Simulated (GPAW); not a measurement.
Runs of GPAW 26.7.0 on HfN. The structure is cubic, space group F-43m (No. 216). Conventional cell: a = 4.910 Å, b = 4.910 Å, c = 4.910 Å, α = 90.00°, β = 90.00°, γ = 90.00°. Around Hf (site symmetry -43m) lie 4 N at 2.13 Å. N (site symmetry -43m) has 4 Hf at 2.13 Å as nearest neighbours. The cell comes from a database or a generator and needn't be the stable form of this composition.

```tsv
task	level	potentials or basis	cell	k mesh	cutoff (eV)	maxiter	exx fraction	optimizer	fmax	max steps	mesh quality	gap on the mesh (eV)	pressure (GPa)	relaxed volume (Å³/atom)
hybrid scf	r2SCAN0+D3(BJ)	GPAW PAW data sets (gpaw-data 1.2.1), pw	as given	4 × 4 × 4	600	40	0.25	-	-	-	coarse	none	-	-
relaxation of cell and atoms	PBEsol+D3	PAW data sets generated in the run's folder for this functional, pw	relaxed	9 × 9 × 9	800	150	-	BFGS	0.02 eV/Å	60	not flagged	none	0.2	14.26
relaxation of cell and atoms	PBEsol+D3(BJ)	PAW data sets generated in the run's folder for this functional, pw	relaxed	9 × 9 × 9	800	150	-	BFGS	0.02 eV/Å	60	not flagged	none	0.2	14.23
relaxation of cell and atoms	PBEsol+D3(BJ)+ATM	PAW data sets generated in the run's folder for this functional, pw	relaxed	9 × 9 × 9	800	150	-	BFGS	0.02 eV/Å	60	not flagged	none	0.2	14.26
relaxation of cell and atoms	PBEsol+D4	PAW data sets generated in the run's folder for this functional, pw	relaxed	9 × 9 × 9	800	150	-	BFGS	0.02 eV/Å	60	not flagged	none	0.1	(a)
single point	r2SCAN	GPAW PAW data sets (gpaw-data 1.2.1), pw	as given	8 × 8 × 8	600	120	-	-	-	-	not flagged	none	-6.1	-
relaxation of cell and atoms	PBEsol	PAW data sets generated in the run's folder for this functional, pw	relaxed	9 × 9 × 9	800	150	-	BFGS	0.02 eV/Å	60	not flagged	none	0.1	14.48
```

Alike in all rows: no spin polarisation; smearing fermi-dirac 0.05 eV.

Problem. Fill in the values left out.

Solution. (a) 14.34.

Caveats: some runs use coarse meshes; pairwise dispersion overbinds metals, which lowers pressure and volume (some runs); the real-space grid changes only in steps as the cell moves (some runs); the PAW data sets were made with another functional, which shifts forces and pressure a little (some runs); exact exchange converges slowly with the k mesh, and this mesh is small (some runs); the scaled meta-GGA exchange is a class typed in the script (some runs); the cutoff is short for stress and forces, so pressures can be off by a GPa or more (some runs).

A k mesh can miss the band edges, and the runs leave out spin-orbit coupling on Hf.

A gap of «none» marks a metal or a gap under the smearing width.

Runs at the PBE level aren't shown here.

Timing: 7 timed runs behind this (inputs of 2 atoms) took 24 s to 30 min of wall time each (median 29 s), on one thread of AMD EPYC 7R43 (Zen 3) or AMD EPYC 9R45 (Zen 5). For example: r2SCAN single point, 24 s; PBEsol cell relaxation, 27 s; PBEsol+D3 cell relaxation, 29 s; PBEsol+D3(BJ) cell relaxation, 30 s; PBEsol+D4 cell relaxation, 59 s. This isn't a like-for-like benchmark. The hosts were shared, so the times are rough.
